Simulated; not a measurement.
# FeSb (P6_3/mmc): a series of runs, part 2 of 2

## (4) Single point, PBE, collinear spin, ferromagnetic start

File input.yaml:

```yaml
crystal:
  lattice:
    - [4.06, 0.0, 0.0]
    - [-2.03, 3.5160631394, 0.0]
    - [0.0, 0.0, 5.13]
  atoms:
    - { symbol: Sb, position: [0.6666666667, 0.3333333333, 0.75] }
    - { symbol: Sb, position: [0.3333333333, 0.6666666667, 0.25] }
    - { symbol: Fe, position: [0.0, 0.0, 0.5], spin: 3.0 }
    - { symbol: Fe, position: [0.0, 0.0, 0.0], spin: 3.0 }
hamiltonian:
  xc: pbe
  pseudopotentials: { kind: paw }
magnetization:
  spin_polarized: true
  initial_magnetization: 6.0
  spin_locking: { lock_magnetization: hard }
kpoints:
  mp_grid: { grid: [6, 6, 5] }
scf:
  occupations: { method: fermi_dirac, width: 0.05 }
  lower_state_search: "off"
output:
  forces: true
  stress: true
  eigenvalues: true
  write_density: true
  write_potential: true
  elf: true
  volumetric_format: npy
```

Launch:

```sh
dft run input.yaml --threads 2 --pin off --max-ram 5632MiB --backend cpu --events-out ev --progress --plain --runs-dir out
```

Wall time 7 s (2 threads of Arm Neoverse V1, shared host); peak memory 0.4 GiB.

The run converged. Its results:

```yaml
Free_energy: -21928.9987 eV
Pressure: 8.8 GPa
Net_moment: 6.00 μB per cell
Absolute_moment: 6.04 μB per cell
Site_moments: Sb +0.07; Fe +2.75 μB
```

Stress tensor (GPa, compression positive):
```
9.13 0.00 0.00
0.00 9.13 0.00
0.00 0.00 8.07
```

Caveat: the total moment is fixed, so each spin has its own Fermi level; only a ferromagnetic start was run, and an antiferromagnetic order may lie lower in energy; the thresholds are loose for stress.

## (5) Single point, PBE, collinear spin, ferromagnetic start

File input.yaml:

```yaml
crystal:
  lattice:
    - [4.06, 0.0, 0.0]
    - [-2.03, 3.5160631394, 0.0]
    - [0.0, 0.0, 5.13]
  atoms:
    - { symbol: Sb, position: [0.6666666667, 0.3333333333, 0.75] }
    - { symbol: Sb, position: [0.3333333333, 0.6666666667, 0.25] }
    - { symbol: Fe, position: [0.0, 0.0, 0.5], spin: 3.75 }
    - { symbol: Fe, position: [0.0, 0.0, 0.0], spin: 3.75 }
hamiltonian:
  xc: pbe
  pseudopotentials: { kind: paw }
magnetization:
  spin_polarized: true
  initial_magnetization: 7.5
  spin_locking: { lock_magnetization: hard }
kpoints:
  mp_grid: { grid: [6, 6, 5] }
scf:
  occupations: { method: fermi_dirac, width: 0.05 }
  lower_state_search: "off"
output:
  forces: true
  stress: true
  eigenvalues: true
```

Potentials or basis: built-in PAW.

Launch:

```sh
dft run input.yaml --threads 2 --pin off --max-ram 5632MiB --backend cpu --events-out ev --progress --plain --runs-dir out
```

Log:

```text
Warning: output.stress: scf.convergence.dr2_threshold = 1e-7 eV (the SCF's general default) is looser than the 4e-10 eV advised for a printed stress (1e-10 eV for each atom of the cell: 4). What an SCF threshold leaves in a stress goes as its square root, and in the free energy as the threshold itself, and one threshold admits the most on a small cell: of the crystals measured, under no hybrid functional and no lock of the moments, on runs that ended without the residual-converged pass, on stresses that held no estimate of that error, the worst erred by over 100 MPa in a component at 1e-7 eV an atom and by under 5 at 1e-10. Set scf.convergence.dr2_threshold to 4e-10 eV or tighter. The threshold is an SCF's pass mark: one that does not reach it within its budget of iterations ends unconverged, or closes short of it on a stop that the run arms, and scf.convergence.dr2_threshold's page says what that costs each kind of run
Warning: RAYON_NUM_THREADS=2 ignored (pool sized by the plan → 2); use --threads N
Engine: dft, aarch64-unknown-linux-gnu
Pseudopotentials: kind: paw
Pseudopotential: Sb, paw, valence charge 15, recommended cutoff 420 eV (normal), Sb.paw
Pseudopotential: Fe, paw, valence charge 16, recommended cutoff 420 eV (normal), Fe.paw
Functional definition: PBE
  parameter kappa = 0.804
  parameter beta = 0.06672455060314922
  exchange = pbe_x(kappa = kappa, mu = beta*pi^2/3)
  correlation = pbe_c(beta = beta)
Crystal: 4 atoms, lattice volume = 73.232 Å³
Basis set: ecut = 420 eV, 1421 PW (Γ), exchange–correlation on 60×60×72 points (8 copies of the dense FFT grid, shifted against one another)
Bands: 42, of which v1, the nominal top of the filled ones, is band 31 counted from 1 (30 counted from 0)
Symmetry: 24 space group operations
Space group: P63/mmc (ITA 194), of the structure as read, at distance tolerance 4.2e-5 Å
Magnetic group: BNS 194.263 (UNI 1493), of the structure as read, at distance tolerance 4.2e-5 Å
k-points: 21 of 180
Non-local potential: Sb, projectors of the file, l = 0: 2, l = 1: 2, l = 2: 2, l = 3: 2
Non-local potential: Fe, projectors of the file, l = 0: 3, l = 1: 2, l = 2: 3, l = 3: 1
PAW form: soft (Blöchl's): semilocal exchange-correlation on the pseudo side does not see the compensation charge
PAW one-centre angular grid: Sb, 590 points (default); XC on 64 Gauss nodes
[... 25 lines left out ...]
Free energy (F): -21927.692264 eV
Harris-Foulkes:  -21927.692264 eV  (|F-HF|=1.45e-8)
Internal energy: -21927.656204 eV  (E = F + TS)
E sigma→0 (E₀):  -21927.674234 eV
Entropy (-TS):   -0.036060 eV (-9.015 meV/atom)
Fermi energy:    14.976842 (↑ 16.149458, ↓ 13.804227) eV
--- Per-component energies (eV) ---
  E_band       = -774.467712
  E_kinetic    = 1114.616320
  E_local      = -7960.502236  (includes V_loc(G=0)·N_el)
  E_nonlocal   = 1176.245749
  E_hartree    = 3495.806900
  E_xc         = -513.020872
  E_vxc        = -496.813252  (∫ρ·V_xc dr)
  E_paw        = -11891.824197  (= ΣΔE_a)
  E_vpaw       = -1599.646200  (= ΣTr[D̂ρ^β])
  E_aug_tail   = 0.001697  (compensation charges beyond the density's cutoff)
  E_ewald      = -7348.979566
  E_smearing   = -0.036060  (= −TS)
  E_closure    = -0.000000  (closes the sum)
  Σ components = -21927.692264   (vs F -21927.692264, Δ=0.00e0)
--- Forces (eV/Å), atoms counted from 1 ---
  atom   1  Sb    -0.00000000     0.00000000     0.00000000
  atom   2  Sb     0.00000000    -0.00000000     0.00000000
  atom   3  Fe     0.00000000     0.00000000     0.00000000
  atom   4  Fe     0.00000000    -0.00000000     0.00000000
  max |Σ_I F_I| component: 4.21e-30 eV/Å
--- Stress (GPa, compression-positive) ---
       16.475760      -0.000000      -0.000000
       -0.000000      16.475760      -0.000000
       -0.000000      -0.000000      17.456256
  P = ⅓ Tr σ = 16.8026 GPa (168.026 kbar)
--- Band table (eV; the first three rows and the last of 42) ---
  k-point 0 ↑: bands = ["-75.0149", "-74.9956", "-41.1847", "-41.1847", "-41.1669", "-41.1669", "-40.9042", "-40.7257", "-14.1261", "-14.1261", "-14.0961", "-14.0792", "-14.0709", "-14.0709", "-14.0698", "-14.0698", "-14.0685", "-14.0685", "1.9024", "6.3711", "8.3440", "9.5009", "9.5009", "10.0967", "10.4054", "10.4054", "10.9370", "10.9370", "11.8387", "11.8387", "13.7133", "14.7012", "14.7012", "16.3468", "16.3468", "17.1718", "18.2176", "19.1817", "20.5355", "20.5355", "22.0057", "22.0057"]
  k-point 1 ↑: bands = ["-75.0130", "-74.9975", "-41.1830", "-41.1830", "-41.1686", "-41.1686", "-40.8873", "-40.7429", "-14.1231", "-14.1231", "-14.0943", "-14.0844", "-14.0844", "-14.0806", "-14.0664", "-14.0664", "-14.0614", "-14.0614", "2.1285", "5.2884", "9.5253", "9.6243", "9.6243", "10.2625", "10.4968", "10.4968", "10.8019", "10.8019", "11.5822", "11.5822", "13.5690", "15.0681", "15.0681", "16.3457", "16.3457", "17.1344", "17.6049", "19.5363", "20.0864", "20.0864", "21.0729", "21.0729"]
  k-point 2 ↑: bands = ["-75.0083", "-75.0023", "-41.1786", "-41.1786", "-41.1731", "-41.1731", "-40.8429", "-40.7877", "-14.1142", "-14.1142", "-14.1003", "-14.1003", "-14.0898", "-14.0845", "-14.0620", "-14.0620", "-14.0591", "-14.0591", "2.7983", "3.8820", "9.9665", "9.9665", "10.4254", "10.4254", "10.6493", "10.7104", "10.7518", "10.7518", "11.1305", "11.1305", "13.8371", "15.3388", "15.7697", "15.7697", "16.2357", "16.2357", "18.7276", "19.6368", "19.6368", "19.6878", "19.9648", "19.9648"]
  k-point 20 ↓: bands = ["-71.4814", "-71.4747", "-37.6658", "-37.6658", "-37.6592", "-37.6592", "-37.5290", "-37.4652", "-14.0449", "-14.0419", "-14.0419", "-14.0219", "-14.0086", "-14.0086", "-14.0068", "-14.0013", "-14.0013", "-14.0013", "5.3995", "5.3995", "9.5077", "9.6525", "9.6525", "10.7031", "12.8459", "12.8459", "13.4774", "14.0323", "14.0995", "14.0995", "14.6838", "14.6838", "14.9563", "14.9563", "19.0655", "19.0655", "22.1792", "22.3346", "22.7019", "22.7019", "23.2062", "23.6388"]
```

Run time: 5.1 s. Hardware: 2 threads of Arm Neoverse V1, shared host; peak memory 0.39 GiB.

What came out:

```yaml
Free_energy: -21927.6923 eV
Pressure: 16.8 GPa
Net_moment: 7.50 μB per cell
Absolute_moment: 7.50 μB per cell
Site_moments: Sb +0.20; Fe +3.15 μB
```

Stress tensor (GPa, compression positive):
```
16.48  0.00  0.00
 0.00 16.48  0.00
 0.00  0.00 17.46
```

Caveat: the total moment is fixed, so each spin has its own Fermi level; only a ferromagnetic start was run, and an antiferromagnetic order may lie lower in energy; the thresholds are loose for stress. Spin-orbit coupling is left out, which matters for the levels of Sb.

## (6) Single point, PBE, collinear spin, ferromagnetic start

Edit input.yaml of step 5 so:

```diff
@@ -8,4 +8,4 @@
     - { symbol: Sb, position: [0.3333333333, 0.6666666667, 0.25] }
-    - { symbol: Fe, position: [0.0, 0.0, 0.5], spin: 3.75 }
-    - { symbol: Fe, position: [0.0, 0.0, 0.0], spin: 3.75 }
+    - { symbol: Fe, position: [0.0, 0.0, 0.5], spin: 4.5 }
+    - { symbol: Fe, position: [0.0, 0.0, 0.0], spin: 4.5 }
 hamiltonian:
@@ -15,3 +15,3 @@
   spin_polarized: true
-  initial_magnetization: 7.5
+  initial_magnetization: 9.0
   spin_locking: { lock_magnetization: hard }
@@ -26 +26,5 @@
   eigenvalues: true
+  write_density: true
+  write_potential: true
+  elf: true
+  volumetric_format: npy
```

Potentials or basis: built-in PAW.

Launch:

```sh
dft run input.yaml --threads 2 --pin off --max-ram 5632MiB --backend cpu --events-out ev --progress --plain --runs-dir out
```

It took 8.5 s on 2 threads of Arm Neoverse V1, shared host; peak memory 0.4 GiB.

Results (log left out):

| Property | Result |
| --- | --- |
| Free energy | -21925.5009 eV |
| Pressure | 25.8 GPa |
| Net moment | 9.00 μB per cell |
| Absolute moment | 9.00 μB per cell |
| Site moments | Sb +0.36; Fe +3.49 μB |

Stress tensor (GPa, compression positive):
```
24.57  0.00  0.00
 0.00 24.57  0.00
 0.00  0.00 28.33
```

Caveat: the total moment is fixed, so each spin has its own Fermi level; only a ferromagnetic start was run, and an antiferromagnetic order may lie lower in energy; the thresholds are loose for stress. Spin-orbit coupling is left out, which matters for the levels of Sb.

## (7) Single point, PBE, collinear spin, ferromagnetic start

Edit input.yaml of step 6 so:

```diff
@@ -8,4 +8,4 @@
     - { symbol: Sb, position: [0.3333333333, 0.6666666667, 0.25] }
-    - { symbol: Fe, position: [0.0, 0.0, 0.5], spin: 4.5 }
-    - { symbol: Fe, position: [0.0, 0.0, 0.0], spin: 4.5 }
+    - { symbol: Fe, position: [0.0, 0.0, 0.5], spin: 6.0 }
+    - { symbol: Fe, position: [0.0, 0.0, 0.0], spin: 6.0 }
 hamiltonian:
@@ -15,3 +15,3 @@
   spin_polarized: true
-  initial_magnetization: 9.0
+  initial_magnetization: 12.0
   spin_locking: { lock_magnetization: hard }
```

Launch:

```sh
dft run input.yaml --threads 2 --pin off --max-ram 5632MiB --backend cpu --events-out ev --progress --plain --runs-dir out
```

Wall time 7.5 s (2 threads of Arm Neoverse V1, shared host); peak memory 0.41 GiB.

The run converged. Its results:

* Free energy: -21917.6966 eV
* Pressure: 44.7 GPa
* Net moment: 12.00 μB per cell
* Absolute moment: 12.00 μB per cell
* Site moments: Sb +0.67; Fe +3.99 μB

Stress tensor (GPa, compression positive):
```
44.82  0.00  0.00
 0.00 44.82  0.00
 0.00  0.00 44.39
```

Caveat: the pressure on the cell as given is tens of GPa; the total moment is fixed, so each spin has its own Fermi level; only a ferromagnetic start was run, and an antiferromagnetic order may lie lower in energy; the thresholds are loose for stress. The run has no spin-orbit coupling, so splittings on Sb are missing.

## (8) Summary

| fixed moment (μB) | pressure (GPa) | moment (μB) |
| --- | --- | --- |
| 3.0 | -3.8 | 3.00 |
| 4.5 | 1.8 | 4.50 |
| 6.0 | 8.8 | 6.00 |
| 7.5 | 16.8 | 7.50 |
| 9.0 | 25.8 | 9.00 |
| 12.0 | 44.7 | 12.00 |

Alike in all rows: task single point; level PBE; potentials or basis built-in PAW; spin collinear, ferromagnetic start; cell as given; k mesh 6 × 6 × 5; cutoff (eV) 420; smearing fermi-dirac 0.05 eV.

Caveats: the total moment is fixed, so each spin has its own Fermi level; only a ferromagnetic start was run, and an antiferromagnetic order may lie lower in energy; the thresholds are loose for stress; the pressure on the cell as given is tens of GPa (some runs).

Absolute energies hang on the potentials; compare differences alone.
